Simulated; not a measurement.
The system is PIr2.

```
Ir P
1.0
     0.00000    2.76750    2.76750
     2.76750    0.00000    2.76750
     2.76750    2.76750    0.00000
Ir P
2 1
Cartesian
  4.1513 4.1513 4.1513
  1.3838 1.3838 1.3838
  0.0000 0.0000 0.0000
```

| Property | Result |
| --- | --- |
| Program | unnamed code |
| Task | single point |
| Functional | PBEsol |
| Potentials or basis | all-electron LAPW, scalar-relativistic |
| Cutoff | 288 eV (chosen from the basis error) |
| Basis error allowed | 0.001 eV/atom |
| k mesh | 8 × 8 × 8 |
| Occupations | fermi-dirac, width 0.05 eV |
| Spin | no spin polarisation |

On this cell: pressure -0.3 GPa; largest force zero by symmetry; band gap on the k mesh none (metal or under the smearing width).

The same run follows on a disturbed copy (atoms moved at random, drawn with an rms of 0.05 Å):

```xyz
3
Lattice="0.0000 2.7675 2.7675 2.7675 0.0000 2.7675 2.7675 2.7675 0.0000" Properties=species:S:1:pos:R:3 pbc="T T T"
Ir    4.1731    4.1762    4.1443
Ir    1.4149    1.3751    1.3553
P     0.0099    0.0550   -0.0053
```

Problem. What changes?

Solution. The energy (extrapolated to zero smearing) moves by +8.2 meV/atom; pressure 0.1 GPa; largest force 0.759 eV/Å; band gap on the k mesh none (metal or under the smearing width).

Forces in eV/Å, atoms in the order of the input:
```
Ir   0.034 -0.144 -0.186
Ir  -0.188  0.669  0.305
P    0.154 -0.525 -0.119
```

Stress tensor (GPa, compression positive):
```
0.05 0.04 0.29
0.04 0.24 0.03
0.29 0.03 0.15
```

Cost: of two timed runs behind this (PBEsol single point; inputs of 3 atoms), the shorter needed 11 s of wall time and the longer 3.5 min, on 2 threads of Arm Neoverse V2. Launch command: `dft run input.yaml --threads 2 --pin off --max-ram 8192MiB --backend cpu --events-out ev --progress --plain --runs-dir out`. The hosts were shared, so the times are rough. The program was a development build.
